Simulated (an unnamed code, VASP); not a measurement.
# TlCl: VASP beside the unnamed code

```
Tl Cl
1.0
     0.00000    3.16458    3.16458
     3.16458    0.00000    3.16458
     3.16458    3.16458    0.00000
Tl Cl
1 1
Direct
  0.00000 0.00000 0.00000
  0.50000 0.50000 0.50000
```

The cell comes from a database or a generator and needn't be the stable form of this composition.

Alike in both runs: functional PBEsol; k mesh 8 × 8 × 8; occupations gaussian, width 0.02 eV; no spin polarisation.

The unnamed code relaxed the structure, and its values are those at the end. VASP's run is a single point on that final structure, the one shown.

```csv
,VASP,unnamed code
version,VASP 6.6.1,unnamed code
potentials or method,"VASP PAW PBE potentials, release 64 (Tl_d, Cl)","scalar-relativistic, plane waves, PAW"
plane-wave cutoff (eV),520,420
valence electrons in the cell,20,20
```

VASP gave:

| Property | Result |
| --- | --- |
| gap on the k mesh at the Fermi level (eV) | 2.09 |
| least direct gap on the mesh (eV) | 2.09 |
| pressure (GPa) | 0.0 |

Q: Which values does the unnamed code return?

A: gap on the k mesh at the Fermi level (eV): 2.08; least direct gap on the mesh (eV): 2.08; pressure (GPa): 0.0.

With one functional, cell and mesh, what is left measures potentials, basis and numerics.

Caveats: the PAW data sets were made with another functional, which shifts forces and pressure a little (VASP); spin-orbit coupling is left out, which as a rule narrows the gap of such compounds by several tenths of an eV. A hybrid or GW would open this gap; PBEsol tends to underestimate it. A k mesh can miss the band edges.
